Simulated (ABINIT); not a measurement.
# MoP (P-6m2) in ABINIT: a series of runs

Aim: see how the results for MoP move with the level of theory and the settings. Levels: LDA, PBE. Tasks: equation of state, band structure.

All numbers are computed with ABINIT 10.8.3 (patched build); they aren't measurements. Logs are shortened: lines on timing, memory, paths and dates and some standing lists are left out, and cuts for length are marked. The log counts tension as positive stress, the text compression.

### Step 1. The structure

The structure is hexagonal, space group P-6m2 (No. 187). The conventional cell has a = 3.223 Å, b = 3.223 Å, c = 3.191 Å, α = 90.00°, β = 90.00°, γ = 120.00°. Mo (site symmetry -6m2) is surrounded by 6 P at 2.45 Å. Around P (site symmetry -6m2) lie 6 Mo at 2.45 Å.

### Step 2. Equation of state, LDA

run.abi

```
# Datasets: one volume each
ndtset 7
getwfk -1
scalecart1 3*0.9795861087
scalecart2 3*0.9864848297
scalecart3 3*0.9932883884
scalecart4 3*1.0000000000
scalecart5 3*1.0066227096
scalecart6 3*1.0131594038
scalecart7 3*1.0196128224

# Pseudopotentials
pp_dirpath "./"
pseudos "Mo.LDA_PW-JTH.xml, P.LDA_PW-JTH.xml"

# Structure
acell 3.223 3.223 3.191 Angstrom
rprim
     1.0000000000     0.0000000000     0.0000000000
    -0.5000000000     0.8660254038     0.0000000000
     0.0000000000     0.0000000000     1.0000000000
ntypat 2
znucl 42 15
natom 2
typat 1 2
xred
     0.0000000000     0.0000000000     0.0000000000
     0.3333333333     0.6666666667     0.5000000000

# Plane-wave basis
ecut 15.0
pawecutdg 30.0

# k points
kptopt 1
ngkpt 10 10 8
nshiftk 1
shiftk 0.0 0.0 0.0

# Exchange and correlation
ixc 7

# Bands and occupations
nband 14
occopt 3
tsmear 0.05 eV

# SCF cycle
nstep 100
tolvrs 1.0e-9

# Output
iomode 3
prtwf 1
prtden 0
prteig 0
prtebands 0
enunit 2
```

Potentials or basis: JTH PAW LDA v2.0.

The run is started by

```bash
$ abinit run.abi > log 2>&1
```

run.abo:

```text
.Version 10.8.3 of ABINIT
 DATASET    1 : space group P-6 m 2 (#187); Bravais hP (primitive hexag.)
================================================================================
 Values of the parameters that define the memory need for DATASET  1.
     intxc =       0    ionmov =       0      iscf =      17    lmnmax =      18
     lnmax =       6     mgfft =      24  mpssoang =       3    mqgrid =    3001
     natom =       2  nloc_mem =       2    nspden =       1   nspinor =       1
    nsppol =       1      nsym =      12    n1xccc =       1    ntypat =       2
    occopt =       3   xclevel =       1
       mpw =         515          nfft =       13824          nkpt =          70
 PAW method is used; the additional fine FFT grid is defined by:
   mgfftf=        30    nfftf =     27000
================================================================================
================================================================================
[... 71 lines left out ...]
 DATASET    7 : space group P-6 m 2 (#187); Bravais hP (primitive hexag.)
================================================================================
 Values of the parameters that define the memory need for DATASET  7.
     intxc =       0    ionmov =       0      iscf =      17    lmnmax =      18
     lnmax =       6     mgfft =      24  mpssoang =       3    mqgrid =    3001
     natom =       2  nloc_mem =       2    nspden =       1   nspinor =       1
    nsppol =       1      nsym =      12    n1xccc =       1    ntypat =       2
    occopt =       3   xclevel =       1
       mpw =         587          nfft =       13824          nkpt =          70
 PAW method is used; the additional fine FFT grid is defined by:
   mgfftf=        32    nfftf =     32768
================================================================================
================================================================================

--------------------------------------------------------------------------------
------------- Echo of variables that govern the present computation ------------
--------------------------------------------------------------------------------
 -outvars: echo values of preprocessed input variables --------
            acell      6.0905873038E+00  6.0905873038E+00  6.0301160678E+00 Bohr
              amu      9.59400000E+01  3.09737620E+01
             ecut      1.50000000E+01 Hartree
           enunit           2
           getwfk          -1
                       outvar_i_n : Printing only first  50 k-points.
              ixc           7
           jdtset        1    2    3    4    5    6    7
                       outvar_i_n : Printing only first  50 k-points.
         kptrlatt       10    0    0      0   10    0      0    0    8
          kptrlen1     4.72561435E+01
          kptrlen2     4.75889442E+01
          kptrlen3     4.79171542E+01
          kptrlen4     4.82409285E+01
          kptrlen5     4.85604142E+01
          kptrlen6     4.88757504E+01
          kptrlen7     4.91870693E+01
            natom           2
            nband          14
           ndtset           7
            ngfft          24      24      24
          ngfftdg1         30      30      30
          ngfftdg2         30      30      30
          ngfftdg3         30      30      30
          ngfftdg4         32      32      30
          ngfftdg5         32      32      30
          ngfftdg6         32      32      32
          ngfftdg7         32      32      32
             nkpt          70
            nstep         100
             nsym          12
           ntypat           2
                       prtocc : prtvol=0, do not print more k-points.
           occopt           3
        pawecutdg      3.00000000E+01 Hartree
           prtden           0
        prtebands           0
           prteig           0
            rprim1     9.7958610870E-01  0.0000000000E+00  0.0000000000E+00
                      -4.8979305435E-01  8.4834645534E-01  0.0000000000E+00
                       0.0000000000E+00  0.0000000000E+00  9.7958610870E-01
            rprim2     9.8648482970E-01  0.0000000000E+00  0.0000000000E+00
                      -4.9324241485E-01  8.5432092298E-01  0.0000000000E+00
                       0.0000000000E+00  0.0000000000E+00  9.8648482970E-01
            rprim3     9.9328838840E-01  0.0000000000E+00  0.0000000000E+00
                      -4.9664419420E-01  8.6021297765E-01  0.0000000000E+00
                       0.0000000000E+00  0.0000000000E+00  9.9328838840E-01
            rprim4     1.0000000000E+00  0.0000000000E+00  0.0000000000E+00
                      -5.0000000000E-01  8.6602540380E-01  0.0000000000E+00
                       0.0000000000E+00  0.0000000000E+00  1.0000000000E+00
            rprim5     1.0066227096E+00  0.0000000000E+00  0.0000000000E+00
                      -5.0331135480E-01  8.7176083856E-01  0.0000000000E+00
                       0.0000000000E+00  0.0000000000E+00  1.0066227096E+00
            rprim6     1.0131594038E+00  0.0000000000E+00  0.0000000000E+00
                      -5.0657970190E-01  8.7742178179E-01  0.0000000000E+00
                       0.0000000000E+00  0.0000000000E+00  1.0131594038E+00
            rprim7     1.0196128224E+00  0.0000000000E+00  0.0000000000E+00
                      -5.0980641120E-01  8.8301060624E-01  0.0000000000E+00
                       0.0000000000E+00  0.0000000000E+00  1.0196128224E+00
          spgroup         187
           tolvrs      1.00000000E-09
           tsmear      1.83746611E-03 Hartree
            typat      1  2
           useylm           1
                       outvars : Printing only first  50 k-points.
           xangst1     0.0000000000E+00  0.0000000000E+00  0.0000000000E+00
                       1.9913915998E-17  1.8228137504E+00  1.5629296364E+00
           xangst2     0.0000000000E+00  0.0000000000E+00  0.0000000000E+00
                       1.9502493661E-17  1.8356508899E+00  1.5739365458E+00
           xangst3     0.0000000000E+00  0.0000000000E+00  0.0000000000E+00
                      -3.7257306894E-16  1.8483109513E+00  1.5847916237E+00
           xangst4     0.0000000000E+00  0.0000000000E+00  0.0000000000E+00
                      -5.9637480139E-17  1.8607999176E+00  1.5955000000E+00
           xangst5     0.0000000000E+00  0.0000000000E+00  0.0000000000E+00
                      -2.9503433115E-16  1.8731234551E+00  1.6060665332E+00
           xangst6     0.0000000000E+00  0.0000000000E+00  0.0000000000E+00
                       1.7911689278E-17  1.8852869351E+00  1.6164958288E+00
           xangst7     0.0000000000E+00  0.0000000000E+00  0.0000000000E+00
                      -4.5247695495E-16  1.8972954559E+00  1.6267922581E+00
            xcart1     0.0000000000E+00  0.0000000000E+00  0.0000000000E+00
                       3.7631847330E-17  3.4446187668E+00  2.9535089669E+00
            xcart2     0.0000000000E+00  0.0000000000E+00  0.0000000000E+00
                       3.6854371792E-17  3.4688774446E+00  2.9743090111E+00
            xcart3     0.0000000000E+00  0.0000000000E+00  0.0000000000E+00
                      -7.0406106218E-16  3.4928014935E+00  2.9948221354E+00
            xcart4     0.0000000000E+00  0.0000000000E+00  0.0000000000E+00
                      -1.1269850430E-16  3.5164022194E+00  3.0150580339E+00
            xcart5     0.0000000000E+00  0.0000000000E+00  0.0000000000E+00
                      -5.5753408362E-16  3.5396903302E+00  3.0350258877E+00
            xcart6     0.0000000000E+00  0.0000000000E+00  0.0000000000E+00
                       3.3848187188E-17  3.5626759762E+00  3.0547344000E+00
            xcart7     0.0000000000E+00  0.0000000000E+00  0.0000000000E+00
                      -8.5505752314E-16  3.5853687917E+00  3.0741918316E+00
             xred      0.0000000000E+00  0.0000000000E+00  0.0000000000E+00
                       3.3333333333E-01  6.6666666667E-01  5.0000000000E-01
            znucl       42.00000   15.00000

================================================================================

 chkinp: Checking input parameters for consistency, jdtset=   1.

 chkinp: Checking input parameters for consistency, jdtset=   2.

 chkinp: Checking input parameters for consistency, jdtset=   3.

 chkinp: Checking input parameters for consistency, jdtset=   4.
[... 34 lines left out ...]
 getcut : COMMENT -
  Note that boxcut > 2.2 ; recall that boxcut=Gcut(box)/Gcut(sphere) = 2
  is sufficient for exact treatment of convolution.
  Such a large boxcut is a waste : you could raise ecut
  e.g. ecut=   19.963131 Hartrees makes boxcut=2

 Fine grid specifications (used for densities):

 getcut: wavevector=  0.0000  0.0000  0.0000  ngfft=  30  30  30
         ecut(hartree)=     30.000   => boxcut(ratio)=   2.04087

--- Pseudopotential description ------------------------------------------------
- pspini: atom type   1  psp file is ./Mo.LDA_PW-JTH.xml
 Pseudopotential format is: paw10
 basis_size (lnmax)=  6 (lmn_size= 18), orbitals=   0   0   1   1   2   2
 Spheres core radius: rc_sph= 2.20740211
 Shapefunction is SIN type: shapef(r)=[sin(pi*r/rshp)/(pi*r/rshp)]**2
 Radius for shape functions =  1.91008465
 Compensation charge density is not taken into account in XC energy/potential

- pspini: atom type   2  psp file is ./P.LDA_PW-JTH.xml
 Pseudopotential format is: paw10
 basis_size (lnmax)=  4 (lmn_size=  8), orbitals=   0   0   1   1
 Spheres core radius: rc_sph= 1.60765221
 Shapefunction is SIN type: shapef(r)=[sin(pi*r/rshp)/(pi*r/rshp)]**2
 Radius for shape functions =  1.60765221
 Compensation charge density is not taken into account in XC energy/potential

   5.14921573E+02                                ecore*ucvol(ha*bohr**3)
--------------------------------------------------------------------------------

[... 7 lines left out ...]

     iter   Etot(hartree)      deltaE(h)  residm     nres2
 ETOT  1  -75.463610575610    -7.546E+01 2.027E+00 4.433E+00
 ETOT  2  -75.821378783076    -3.578E-01 3.810E-02 3.413E-01
 ETOT  3  -75.820606830992     7.720E-04 6.463E-03 3.822E-02
 ETOT  4  -75.820641270042    -3.444E-05 3.161E-03 1.111E-02
 ETOT  5  -75.820597203546     4.407E-05 2.309E-03 4.998E-04
 ETOT  6  -75.820596047277     1.156E-06 8.668E-04 1.681E-05
 ETOT  7  -75.820596070212    -2.293E-08 1.624E-03 1.073E-06
 ETOT  8  -75.820596064278     5.934E-09 5.557E-04 2.924E-08
 ETOT  9  -75.820596064327    -4.927E-11 8.279E-04 2.965E-09
 ETOT 10  -75.820596064321     5.485E-12 2.277E-04 9.700E-11
[... 1296 lines left out ...]
 Cartesian components of stress tensor (hartree/bohr^3)
  sigma(1 1)=  5.67174891E-04  sigma(3 2)=  0.00000000E+00
  sigma(2 2)=  5.67174890E-04  sigma(3 1)=  0.00000000E+00
  sigma(3 3)=  7.38769136E-04  sigma(2 1)=  0.00000000E+00

-Cartesian components of stress tensor (GPa)         [Pressure= -1.8370E+01 GPa]
- sigma(1 1)=  1.66868614E+01  sigma(3 2)=  0.00000000E+00
- sigma(2 2)=  1.66868614E+01  sigma(3 1)=  0.00000000E+00
- sigma(3 3)=  2.17353384E+01  sigma(2 1)=  0.00000000E+00

== END DATASET(S) ==============================================================
================================================================================

 -outvars: echo values of variables after computation  --------
            acell      6.0905873038E+00  6.0905873038E+00  6.0301160678E+00 Bohr
           etotal1    -7.5820596064E+01
           etotal2    -7.5821391180E+01
           etotal3    -7.5821463876E+01
           etotal4    -7.5820888041E+01
           etotal5    -7.5819725387E+01
           etotal6    -7.5818049493E+01
           etotal7    -7.5815898421E+01
            fcart1    -3.6104998543E-28 -2.0845230628E-28 -0.0000000000E+00
                       3.6104998543E-28  2.0845230628E-28 -0.0000000000E+00
            fcart2    -0.0000000000E+00 -0.0000000000E+00 -0.0000000000E+00
                      -0.0000000000E+00 -0.0000000000E+00 -0.0000000000E+00
            fcart3    -5.3410402418E-28 -3.0836510213E-28 -0.0000000000E+00
                       5.3410402418E-28  3.0836510213E-28 -0.0000000000E+00
            fcart4    -0.0000000000E+00 -0.0000000000E+00 -0.0000000000E+00
                      -0.0000000000E+00 -0.0000000000E+00 -0.0000000000E+00
            fcart5    -0.0000000000E+00 -0.0000000000E+00 -0.0000000000E+00
                      -0.0000000000E+00 -0.0000000000E+00 -0.0000000000E+00
            fcart6    -0.0000000000E+00 -0.0000000000E+00 -0.0000000000E+00
                      -0.0000000000E+00 -0.0000000000E+00 -0.0000000000E+00
            fcart7     3.4687632649E-28  2.0026914047E-28 -0.0000000000E+00
                      -3.4687632649E-28 -2.0026914047E-28 -0.0000000000E+00
            rprim1     9.7958610870E-01  0.0000000000E+00  0.0000000000E+00
[... 30 lines left out ...]
           strten6     4.6413718437E-04  4.6413718389E-04  6.0582131080E-04
                       0.0000000000E+00  0.0000000000E+00  0.0000000000E+00
           strten7     5.6717489073E-04  5.6717489027E-04  7.3876913561E-04
                       0.0000000000E+00  0.0000000000E+00  0.0000000000E+00
           xangst1     0.0000000000E+00  0.0000000000E+00  0.0000000000E+00
                       1.9913915998E-17  1.8228137504E+00  1.5629296364E+00
           xangst2     0.0000000000E+00  0.0000000000E+00  0.0000000000E+00
                       1.9502493661E-17  1.8356508899E+00  1.5739365458E+00
           xangst3     0.0000000000E+00  0.0000000000E+00  0.0000000000E+00
                      -3.7257306894E-16  1.8483109513E+00  1.5847916237E+00
           xangst4     0.0000000000E+00  0.0000000000E+00  0.0000000000E+00
                      -5.9637480139E-17  1.8607999176E+00  1.5955000000E+00
           xangst5     0.0000000000E+00  0.0000000000E+00  0.0000000000E+00
                      -2.9503433115E-16  1.8731234551E+00  1.6060665332E+00
           xangst6     0.0000000000E+00  0.0000000000E+00  0.0000000000E+00
                       1.7911689278E-17  1.8852869351E+00  1.6164958288E+00
           xangst7     0.0000000000E+00  0.0000000000E+00  0.0000000000E+00
                      -4.5247695495E-16  1.8972954559E+00  1.6267922581E+00
             xred      0.0000000000E+00  0.0000000000E+00  0.0000000000E+00
                       3.3333333333E-01  6.6666666667E-01  5.0000000000E-01
 Calculation completed.
```

Wall time 71 s (1 thread of Arm Neoverse V2, shared host); peak memory 0.12 GiB.

What came out:

```
Equilibrium volume                        : 13.95 Å³/atom
Bulk modulus at fixed shape and positions : 250 GPa
Pressure derivative of the bulk modulus   : 4.3
```

Energy against volume, from the lowest point:
| volume (Å³/atom) | energy (meV/atom) |
| --- | --- |
| 13.492 | 11.81 |
| 13.779 | 0.99 |
| 14.066 | 0.00 |
| 14.353 | 7.83 |
| 14.640 | 23.65 |
| 14.927 | 46.46 |
| 15.214 | 75.72 |

Caveat: the cutoff is too short for stress, so the log's stress isn't used; pressures at fixed basis lie under the slope of the energies; the cell was scaled at fixed shape and fractional positions, which overstates the stiffness of a crystal with free parameters, most of all of layers and chains.

(Continued in part 2 of 2.)
